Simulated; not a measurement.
YC2:

```
CELL_PARAMETERS angstrom
-1.83855 1.83855 3.09410
1.83855 -1.83855 3.09410
1.83855 1.83855 -3.09410
ATOMIC_POSITIONS crystal
Y 0.00000 0.00000 0.00000
C 0.60490 0.60490 0.00000
C 0.39510 0.39510 0.00000
```

Program: an electronic-structure code. Alike in all runs: task single point; potentials or basis built-in PAW; no spin polarisation; cell as given; k mesh 10 × 10 × 10; cutoff (eV) 500; smearing fermi-dirac 0.05 eV.

Order these runs on this cell by their pressure, lowest first.
A. level r2SCAN+U; U Y d U = 5 eV; hubbard projectors ortho-atomic (the default); double counting fll (the default)
B. level r2SCAN+U; U Y d U = 3 eV; hubbard projectors ortho-atomic (the default); double counting fll (the default)
C. level r2SCAN+U; U Y d U = 8 eV; hubbard projectors ortho-atomic (the default); double counting fll (the default)
D. level r2SCAN

D (-0.6 GPa), B (2.7 GPa), A (5.1 GPa), C (9.1 GPa).

Caveats: the PAW data sets come from PBE, with cores solved anew for the run's functional, which leaves a small shift of forces and pressure; U without spin polarisation on a metal has little footing (some runs); the U is typed as a test and isn't derived for this compound (some runs).

Wall times with 3 atoms in the input: r2SCAN single point, 4.1 s; r2SCAN+U single point (3 runs), 5.6 to 5.7 s each. They ran on 2 threads of Arm Neoverse V1. This isn't a like-for-like benchmark. The hosts were shared with other jobs. The program was a development build.
